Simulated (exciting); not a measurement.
# MgRh (Pm-3m) in exciting: reference runs

Reference runs on MgRh: the cell as given.

Everything below comes from runs of exciting sodium. Logs are shortened: lines on timing, memory, paths and dates and some standing lists are left out, and cuts for length are marked.

## Step 1: The structure

It takes space group Pm-3m (No. 221, cubic). Conventional cell: a = 3.099 Å, b = 3.099 Å, c = 3.099 Å, α = 90.00°, β = 90.00°, γ = 90.00°. Rh (site symmetry m-3m) is surrounded by 8 Mg at 2.68 Å. Mg (site symmetry m-3m) is surrounded by 8 Rh at 2.68 Å.

## Step 2: Single point, PBEsol

input.xml reads:

```xml
<input>
  <title>MgRh</title>
  <structure speciespath="./" tshift="false">
    <crystal scale="1">
      <basevect>5.856639205440 0.000000000000 0.000000000000</basevect>
      <basevect>0.000000000000 5.856639205440 0.000000000000</basevect>
      <basevect>0.000000000000 0.000000000000 5.856639205440</basevect>
    </crystal>
    <species speciesfile="Rh.xml" rmt="2.3">
      <atom coord="0.500000000000 0.500000000000 0.500000000000"/>
    </species>
    <species speciesfile="Mg.xml" rmt="2">
      <atom coord="0.000000000000 0.000000000000 0.000000000000"/>
    </species>
  </structure>
  <groundstate do="fromscratch" ngridk="9 9 9" rgkmax="7.8" gmaxvr="14" lmaxapw="10" lmaxmat="10" lmaxvr="8" xctype="GGA_PBE_SOL" stype="Fermi Dirac" swidth="0.00183747" nempty="14" ValenceRelativity="iora*" epsengy="1e-05" epspot="1e-05" maxscl="60" tforce="true" outputlevel="normal"/>
</input>
```

Potentials or basis: all-electron LAPW+lo, shipped species files, valence relativity iora*.

The run is started by

```console
$ OMP_NUM_THREADS=1 exciting_smp
```

INFO.OUT:

```text
================================================================================
EXCITING SODIUM started
[... 10 lines left out ...]

 Lattice vectors (cartesian) :
      5.8566392054      0.0000000000      0.0000000000
      0.0000000000      5.8566392054      0.0000000000
      0.0000000000      0.0000000000      5.8566392054

 Reciprocal lattice vectors (cartesian) :
      1.0728312069      0.0000000000      0.0000000000
      0.0000000000      1.0728312069      0.0000000000
      0.0000000000      0.0000000000      1.0728312069

 Unit cell volume                           :     200.8840295045
 Brillouin zone volume                      :       1.2347930996

 Species :    1 (Rh)
     parameters loaded from                 :    Rh.xml
     name                                   :    rhodium
     nuclear charge                         :     -45.00000000
     electronic charge                      :      45.00000000
     atomic mass                            :  187585.25100000
     muffin-tin radius                      :       2.30000000
     # of radial points in muffin-tin       :     400

     atomic positions (lattice) :
       1 :   0.50000000  0.50000000  0.50000000

 Species :    2 (Mg)
     parameters loaded from                 :    Mg.xml
     name                                   :    magnesium
     nuclear charge                         :     -12.00000000
     electronic charge                      :      12.00000000
     atomic mass                            :   44305.30463000
     muffin-tin radius                      :       2.00000000
     # of radial points in muffin-tin       :     300

     atomic positions (lattice) :
       1 :   0.00000000  0.00000000  0.00000000

 Total number of atoms per unit cell        :       2

 Spin treatment                             :    spin-unpolarised

 Number of Bravais lattice symmetries       :      48
 Number of crystal symmetries               :      48

 k-point grid                               :       9    9    9
 Total number of k-points                   :      35
 k-point set is reduced with crystal symmetries

 R^MT_min * |G+k|_max (rgkmax)              :       7.80000000
 Species with R^MT_min                      :       2 (Mg)
 Maximum |G+k| for APW functions            :       3.90000000
 Maximum |G| for potential and density      :      14.00000000

 G-vector grid sizes                        :      27    27    27
 Total number of G-vectors                  :    9315

 Maximum angular momentum used for
     APW functions                          :      10
     computing H and O matrix elements      :      10
     potential and density                  :       8
     inner part of muffin-tin               :       2

 Total nuclear charge                       :     -57.00000000
 Total electronic charge                    :      57.00000000
 Total core charge                          :      30.00000000
 Total valence charge                       :      27.00000000

 Number of empty states                     :      14
 Total number of valence states             :      28

 Maximum Hamiltonian size                   :     232
 Maximum number of plane-waves              :     211
 Total number of local-orbitals             :      21

 Exchange-correlation type                  :      22
[... 23 lines left out ...]
+ SCF iteration number :    1                                                  +
++++++++++++++++++++++++++++++++++++++++++++++++++++++++++++++++++++++++++++++++
 Total energy                               :     -4971.85558858
 _______________________________________________________________
 Fermi energy                               :         0.29459402
 Kinetic energy                             :      5191.56709772
 Coulomb energy                             :    -10011.08588109
 Exchange energy                            :      -149.10492678
 Correlation energy                         :        -3.23187843

 DOS at Fermi energy (states/Ha/cell)       :        42.12768340

 Electron charges :
     core                                   :        30.00000000
     core leakage                           :         0.00000020
     valence                                :        27.00000000
     interstitial                           :         3.62395698
     charge in muffin-tin spheres :
                  atom     1    Rh          :        42.92816538
                  atom     2    Mg          :        10.44787764
     total charge in muffin-tins            :        53.37604302
     total charge                           :        57.00000000

++++++++++++++++++++++++++++++++++++++++++++++++++++++++++++++++++++++++++++++++
+ SCF iteration number :    2                                                  +
++++++++++++++++++++++++++++++++++++++++++++++++++++++++++++++++++++++++++++++++
 Total energy                               :     -4983.72719826
 _______________________________________________________________
 Fermi energy                               :         0.27444127
 Kinetic energy                             :      5184.48869841
 Coulomb energy                             :    -10015.52889912
 Exchange energy                            :      -149.45270744
 Correlation energy                         :        -3.23429011

 DOS at Fermi energy (states/Ha/cell)       :        31.73881233

 Electron charges :
     core                                   :        30.00000000
     core leakage                           :         0.00000019
     valence                                :        27.00000000
     interstitial                           :         3.32477199
     charge in muffin-tin spheres :
                  atom     1    Rh          :        43.28469156
                  atom     2    Mg          :        10.39053645
     total charge in muffin-tins            :        53.67522801
     total charge                           :        57.00000000
[... 441 lines left out ...]
++++++++++++++++++++++++++++++++++++++++++++++++++++++++++++++++++++++++++++++++
+ SCF iteration number :   18                                                  +
++++++++++++++++++++++++++++++++++++++++++++++++++++++++++++++++++++++++++++++++
 Total energy                               :     -4982.84274048
 _______________________________________________________________
 Fermi energy                               :         0.27351280
 Kinetic energy                             :      5184.87032452
 Coulomb energy                             :    -10015.05758723
 Exchange energy                            :      -149.42112437
 Correlation energy                         :        -3.23435340

 DOS at Fermi energy (states/Ha/cell)       :        34.40588415

 Electron charges :
     core                                   :        30.00000000
     core leakage                           :         0.00000019
     valence                                :        27.00000000
     interstitial                           :         3.36648217
     charge in muffin-tin spheres :
                  atom     1    Rh          :        43.22406649
                  atom     2    Mg          :        10.40945134
     total charge in muffin-tins            :        53.63351783
     total charge                           :        57.00000000

 RMS change in effective potential (target) :  0.327306E-07  ( 0.100000E-04)
 Absolute change in total energy   (target) :  0.224688E-05  ( 0.100000E-04)
 Charge distance                   (target) :  0.564508E-08  ( 0.100000E-04)
 Abs. change in max-nonIBS-force   (target) :   0.00000      ( 0.500000E-04)

++++++++++++++++++++++++++++++++++++++++++++++++++++++++++++++++++++++++++++++++
| Convergency criteria checked for the last 2 iterations                       +
| Convergence targets achieved. Performing final SCF iteration                 +
++++++++++++++++++++++++++++++++++++++++++++++++++++++++++++++++++++++++++++++++
 Total energy                               :     -4982.84274055
 _______________________________________________________________
 Fermi energy                               :         0.27351280
 Kinetic energy                             :      5184.87032448
 Coulomb energy                             :    -10015.05758727
 Exchange energy                            :      -149.42112437
 Correlation energy                         :        -3.23435340

 DOS at Fermi energy (states/Ha/cell)       :        34.40588470

 Electron charges :
     core                                   :        30.00000000
     core leakage                           :         0.00000019
     valence                                :        27.00000000
     interstitial                           :         3.36648218
     charge in muffin-tin spheres :
                  atom     1    Rh          :        43.22406649
                  atom     2    Mg          :        10.40945134
     total charge in muffin-tins            :        53.63351782
     total charge                           :        57.00000000

++++++++++++++++++++++++++++++++++++++++++++++++++++++++++++++++++++++++++++++++
+ Self-consistent loop stopped                                                 +
++++++++++++++++++++++++++++++++++++++++++++++++++++++++++++++++++++++++++++++++
 STATE.OUT is written

--------------------------------------------------------------------------------
- Writing atomic positions and forces                                          -
--------------------------------------------------------------------------------

 Atomic positions (lattice) :
 atom     1  Rh  :     0.50000000    0.50000000    0.50000000
 atom     2  Mg  :     0.00000000    0.00000000    0.00000000

 Total atomic forces including IBS (cartesian) :
 atom     1  Rh  :     0.00000000    0.00000000    0.00000000
 atom     2  Mg  :    -0.00000000    0.00000000    0.00000000

 Atomic force components including IBS (cartesian) :
 atom     1  Rh  :     0.00000000    0.00000000    0.00000000   HF force
                 :     0.00000000    0.00000000    0.00000000   core correction
                 :     0.00000000    0.00000000    0.00000000   IBS correction
 atom     2  Mg  :    -0.00000000    0.00000000    0.00000000   HF force
                 :    -0.00000000    0.00000000    0.00000000   core correction
                 :    -0.00000000    0.00000000    0.00000000   IBS correction

********************************************************************************
[... 7 lines left out ...]
| EXCITING SODIUM stopped                                                      =
================================================================================
```

Run time: 51 s. Hardware: 1 thread of Intel Xeon Platinum 8375C at 2.90GHz (Ice Lake), shared host; peak memory 0.13 GiB.

Results:

```
Free energy                                       : -135590.0686 eV
Band gap on the k mesh                            : none (metal or under the smearing width)
All electrons inside the program's atomic spheres : Rh 43.22; Mg 10.41 (radii Rh 2.3, Mg 2.0 bohr)
```

Levels at points of the mesh, in eV from the Fermi level:
| k point | band 10 | band 11 | band 12 | band 13 | band 14 | band 15 | band 16 | band 17 | band 18 | band 19 |
| --- | --- | --- | --- | --- | --- | --- | --- | --- | --- | --- |
| (0.00, 0.00, 0.00) | -2.88 | -2.88 | -0.16 | -0.16 | -0.16 | 8.32 | 8.32 | 8.32 | 11.57 | 11.57 |

Caveat: the log's total energy holds no entropy term; the free energy is that total less TS from the occupations.
